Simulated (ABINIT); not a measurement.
# GaP (P6_3mc) in ABINIT: notebook, part 2 of 2

ABINIT 10.8.3 (patched build). Earlier steps stand in the parts before.

## (5) Single point, LDA

run.abi

```
pp_dirpath "./"
pseudos "Ga.upf, P.upf"

acell 3*1.0
rprim
     7.2597965397     0.0000000000     0.0000000000
    -3.6298982698     6.2871682298     0.0000000000
     0.0000000000     0.0000000000    11.9675084254
ntypat 2
znucl 31 15
natom 4
typat 1 1 2 2
xred
     0.3333333333     0.6666666667     0.0000544900
     0.6666666667     0.3333333333     0.5000544900
     0.3333333333     0.6666666667     0.3739455100
     0.6666666667     0.3333333333     0.8739455100

ecut 45.0

kptopt 1
ngkpt 6 6 3
nshiftk 1
shiftk 0.0 0.0 0.0

ixc 7

nband 32
occopt 3
tsmear 0.05 eV

nstep 100
tolvrs 1.0e-10

iomode 3
prtwf 0
prtden 0
prteig 0
prtebands 0
enunit 2
```

Potentials or basis: PseudoDojo NC SR LDA v0.4 stringent.

Started as:

```sh
> abinit run.abi > log 2>&1
```

The run converged. Its results:

| Item | Value |
| --- | --- |
| Free energy | -13873.6545 eV |
| Pressure | -25.9 GPa |
| Largest force | 0.006 eV/Å |
| Band gap on the k mesh | 1.19 eV, direct |
| Valence electrons inside the program's atomic spheres | Ga 18.85, 18.86; P 2.79, 2.80 |

Forces on the atoms (eV/Å):
```
Ga   0.000  0.000 -0.006
Ga   0.000  0.000 -0.006
P    0.000  0.000  0.006
P    0.000  0.000  0.006
```

Levels at points of the mesh, in eV from the valence-band top:
| k point | band 24 | band 25 | band 26 | band 27 | band 28 | band 29 |
| --- | --- | --- | --- | --- | --- | --- |
| (0.00, 0.00, 0.00) | -0.19 | 0.00 | 0.00 | 1.19 | 1.60 | 3.54 |
| (0.50, 0.00, 0.00) | -2.78 | -2.52 | -1.22 | 1.37 | 2.72 | 3.68 |

Caveat: the cutoff is short for stress, so the pressure is rough; so large a pressure means that the cell lies far from this level's equilibrium, or that cutoff or potentials fall short; an odd mesh through Γ misses points on the zone boundary, where band edges often lie.

## (6) Single point, PBE

run.abi

```
pp_dirpath "./"
pseudos "Ga.upf, P.upf"

acell 3.8417188846 3.8417188846 6.33293273 Angstrom
rprim
     1.0000000000     0.0000000000     0.0000000000
    -0.5000000000     0.8660254038     0.0000000000
     0.0000000000     0.0000000000     1.0000000000
ntypat 2
znucl 31 15
natom 4
typat 1 1 2 2
xred
     0.3333333333     0.6666666667     0.0000544900
     0.6666666667     0.3333333333     0.5000544900
     0.3333333333     0.6666666667     0.3739455100
     0.6666666667     0.3333333333     0.8739455100

ecut 979.609905 eV

kptopt 1
ngkpt 6 6 3
nshiftk 1
shiftk 0.0 0.0 0.0

ixc 11

nband 22
occopt 3
tsmear 0.00183747

nstep 100
tolvrs 1.0e-10

iomode 3
prtwf 0
prtden 0
prteig 0
prtebands 0
```

Potentials or basis: PseudoDojo NC SR PBE v0.4.1 standard.

Started as:

```sh
> abinit run.abi > log 2>&1
```

run.abo:

```text
.Version 10.8.3 of ABINIT
 Symmetries : space group P6_3 m c (#186); Bravais hP (primitive hexag.)
================================================================================
 Values of the parameters that define the memory need of the present run
     intxc =       0    ionmov =       0      iscf =       7    lmnmax =       6
     lnmax =       6     mgfft =      72  mpssoang =       3    mqgrid =    3233
     natom =       4  nloc_mem =       1    nspden =       1   nspinor =       1
    nsppol =       1      nsym =      12    n1xccc =    2501    ntypat =       2
    occopt =       3   xclevel =       2
       mpw =        5664          nfft =      115200          nkpt =          14
================================================================================
================================================================================

--------------------------------------------------------------------------------
------------- Echo of variables that govern the present computation ------------
--------------------------------------------------------------------------------
 -outvars: echo values of preprocessed input variables --------
            acell      7.2597965446E+00  7.2597965446E+00  1.1967508433E+01 Bohr
              amu      6.97230000E+01  3.09737620E+01
             ecut      3.60000000E+01 Hartree
              ixc          11
         kptrlatt        6    0    0      0    6    0      0    0    3
          kptrlen      3.59025253E+01
            natom           4
            nband          22
            ngfft          40      40      72
             nkpt          14
            nstep         100
             nsym          12
           ntypat           2
           occopt           3
           prtden           0
        prtebands           0
           prteig           0
            prtwf           0
            rprim      1.0000000000E+00  0.0000000000E+00  0.0000000000E+00
                      -5.0000000000E-01  8.6602540380E-01  0.0000000000E+00
                       0.0000000000E+00  0.0000000000E+00  1.0000000000E+00
          spgroup         186
           tolvrs      1.00000000E-10
           tsmear      1.83747000E-03 Hartree
            typat      1  1  2  2
           xangst     -4.9342428020E-17  2.2180174322E+00  3.4508150446E-04
[... 157 lines left out ...]
    4      0.00000000000000     0.00000000000000    -0.00601070950428
 frms,max,avg= 3.4702848E-03 6.0107095E-03   0.000E+00  0.000E+00 -2.415E-05 e/A
 length scales=  7.259796544622  7.259796544622 11.967508433497 bohr
              =  3.841718884600  3.841718884600  6.332932730000 angstroms
 Fermi (or HOMO) energy (hartree) =   0.18915   Average Vxc (hartree)=  -0.36102
 Eigenvalues (hartree) for nkpt=  14  k points:
 kpt#   1, nband= 22, wtk=  0.00926, kpt=  0.0000  0.0000  0.0000 (reduced coord)
  -0.37849   -0.37549   -0.37534   -0.37534   -0.37481   -0.37481   -0.37229   -0.37229
  -0.37154   -0.37154   -0.29947   -0.22410   -0.08429    0.11814    0.11814    0.15708
   0.16379    0.16379    0.21386    0.23110    0.29796    0.29796
      occupation numbers for kpt#   1
   2.00000    2.00000    2.00000    2.00000    2.00000    2.00000    2.00000    2.00000
   2.00000    2.00000    2.00000    2.00000    2.00000    2.00000    2.00000    2.00000
   2.00000    2.00000    0.00000    0.00000    0.00000    0.00000
 prteigrs : prtvol=0 or 1, do not print more k-points.

--- !EnergyTerms
iteration_state     : {dtset: 1, }
comment             : Components of total free energy in Hartree
kinetic             :  1.30497539065954E+02
hartree             :  5.23301731913437E+01
xc                  : -4.60288086748563E+01
Ewald energy        : -9.63911332049943E+01
psp_core            :  4.31720606722355E+00
local_psp           : -1.37200978944219E+02
non_local_psp       : -7.43782377029294E+01
internal            : -1.66854240202478E+02
'-kT*entropy'       : -2.12665995687762E-09
total_energy        : -1.66854240204605E+02
total_energy_eV     : -4.54033517698720E+03
band_energy         : -7.92200856252808E+00
...

 Cartesian components of stress tensor (hartree/bohr^3)
  sigma(1 1)= -5.76838792E-05  sigma(3 2)=  0.00000000E+00
  sigma(2 2)= -5.76838795E-05  sigma(3 1)=  0.00000000E+00
  sigma(3 3)= -5.55992532E-05  sigma(2 1)=  0.00000000E+00

-Cartesian components of stress tensor (GPa)         [Pressure=  1.6767E+00 GPa]
- sigma(1 1)= -1.69711832E+00  sigma(3 2)=  0.00000000E+00
- sigma(2 2)= -1.69711833E+00  sigma(3 1)=  0.00000000E+00
- sigma(3 3)= -1.63578650E+00  sigma(2 1)=  0.00000000E+00

== END DATASET(S) ==============================================================
================================================================================

 -outvars: echo values of variables after computation  --------
            acell      7.2597965446E+00  7.2597965446E+00  1.1967508433E+01 Bohr
           etotal     -1.6685424020E+02
            fcart     -1.1126944977E-28 -1.4989670914E-28  1.1688968949E-04
                       3.7089816589E-29 -6.4241446775E-29  1.1688968949E-04
                      -2.5962871612E-28 -6.4241446775E-29 -1.1688968949E-04
                       3.3380834930E-28  2.7837960269E-28 -1.1688968949E-04
            rprim      1.0000000000E+00  0.0000000000E+00  0.0000000000E+00
                      -5.0000000000E-01  8.6602540380E-01  0.0000000000E+00
                       0.0000000000E+00  0.0000000000E+00  1.0000000000E+00
           strten     -5.7683879169E-05 -5.7683879451E-05 -5.5599253163E-05
                       0.0000000000E+00  0.0000000000E+00  0.0000000000E+00
           xangst     -4.9342428020E-17  2.2180174322E+00  3.4508150446E-04
                       1.9208594423E+00  1.1090087161E+00  3.1668114465E+00
                      -4.9342428020E-17  2.2180174322E+00  2.3681717595E+00
                       1.9208594423E+00  1.1090087161E+00  5.5346381245E+00
             xred      3.3333333333E-01  6.6666666667E-01  5.4490000000E-05
                       6.6666666667E-01  3.3333333333E-01  5.0005449000E-01
                       3.3333333333E-01  6.6666666667E-01  3.7394551000E-01
                       6.6666666667E-01  3.3333333333E-01  8.7394551000E-01
 Calculation completed.
```

Hardware: 1 thread of Arm Neoverse V1, shared host.

What came out:

```
Free energy                                           : -4540.3352 eV
Largest force                                         : 0.006 eV/Å
Band gap on the k mesh                                : 1.36 eV, direct
Valence electrons inside the program's atomic spheres : Ga 10.83; P 2.79
```

Forces in eV/Å, atoms in the order of the input:
```
Ga   0.000  0.000  0.006
Ga   0.000  0.000  0.006
P    0.000  0.000 -0.006
P    0.000  0.000 -0.006
```

Caveat: the cutoff is too short for stress, so the log's stress isn't used; an odd mesh through Γ misses points on the zone boundary, where band edges often lie.

## (7) Overview

| level | potentials or basis | cutoff (eV) | gap on the mesh (eV) | pressure (GPa) | largest force (eV/Å) |
| --- | --- | --- | --- | --- | --- |
| PBEsol | PseudoDojo NC SR PBEsol v0.4.1 standard | 980 | 1.27 | -1.4 | - |
| LDA | PseudoDojo NC SR LDA v0.4 stringent | 1225 | 1.19 | -25.9 | 0.01 |
| PBE | PseudoDojo NC SR PBE v0.4.1 standard | 980 | 1.36 | - | 0.01 |

Alike in all rows: task single point; no spin polarisation; cell as given; k mesh 6 × 6 × 3; smearing fermi-dirac 0.05 eV.

Caveats: an odd mesh through Γ misses points on the zone boundary, where band edges often lie; the cutoff is short for stress, so the pressure is rough (some runs); so large a pressure means that the cell lies far from this level's equilibrium, or that cutoff or potentials fall short (some runs).

Absolute energies hang on the potentials; compare differences alone.
